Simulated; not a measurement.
Crystal: CuNi.

```
Cu Ni
1.0
     2.47156    0.00000    0.00000
    -1.23578    2.14044    0.00000
     0.00000    0.00000    4.09997
Cu Ni
1 1
Direct
  0.00000 0.00000 0.50000
  0.66667 0.33333 0.00000
```

The cell comes from a database or a generator and needn't be the stable form of this composition.

Base run:

- Program: an electronic-structure code
- Functional: LDA
- Potentials or basis: built-in PAW
- Cutoff: 420 eV (not typed: the program's choice for these potentials)
- k mesh: 12 × 12 × 7
- Occupations: gaussian, width 0.05 eV
- Spin: collinear spin, ferromagnetic start
- Starting moments: [0.6, 1.0] μB

Its results: band gap on the k mesh none (metal or under the smearing width); pressure -8.5 GPa; net moment 0.00 μB per cell.

Problem. The run is repeated on the same cell with these changes: functional from LDA to PBEsol. What comes out?

Solution. Band gap on the k mesh none (metal or under the smearing width); pressure -1.3 GPa; net moment 0.00 μB per cell.

PBEsol binds less tightly than LDA, so the same cell stands under more pressure.

Caveats: the PAW data sets come from PBE, with cores solved anew for the run's functional, which leaves a small shift of forces and pressure; the starting moments weren't kept.

Wall times with 2 atoms in the input: LDA single point, 6.9 s; PBEsol single point, 8.3 s. They ran on 2 threads of Arm Neoverse V2. The times give a sense of scale, and aren't a controlled comparison. The hosts were shared, so the times are rough. The program was a development build.
